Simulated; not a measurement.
MoS2, a slab with vacuum:

```
Mo S
1.0
     3.18454    0.00000    0.00000
    -1.59227    2.75789    0.00000
     0.00000    0.00000   21.67053
Mo S
2 4
Direct
  0.33333 0.66667 0.85116
  0.66667 0.33333 0.14884
  0.66667 0.33333 0.77963
  0.33333 0.66667 0.07725
  0.66667 0.33333 0.92275
  0.33333 0.66667 0.22037
```

Base run:

| Property | Result |
| --- | --- |
| Program | unnamed code |
| Functional | r2SCAN |
| Potentials or basis | all-electron LAPW, scalar-relativistic |
| Cutoff | 241 eV |
| Density cutoff | 966 eV |
| Basis error allowed | 0.002 eV/atom |
| k mesh | 10 × 10 × 2 |
| Occupations | fermi-dirac, width 0.05 eV |
| Spin | no spin polarisation |

Its results: band gap on the k mesh 1.47 eV, indirect (least direct gap 2.00 eV); largest force 0.035 eV/Å.

Problem. The run is repeated on the same cell with these changes: functional from r2SCAN to PBEsol. What comes out?

Solution. Band gap on the k mesh 1.38 eV, indirect (least direct gap 1.89 eV); largest force 0.133 eV/Å.

A k mesh can miss the band edges.

Not every run made on this cell is shown here.

Wall time of the runs with 6 atoms in the input: r2SCAN band structure, 73 s; PBEsol band structure, 73 s. They ran on 4 threads of Intel Xeon at 2.5 GHz (Skylake/Cascade Lake). Each time covers all that its run computed. The hosts were shared, and the program was a development build.
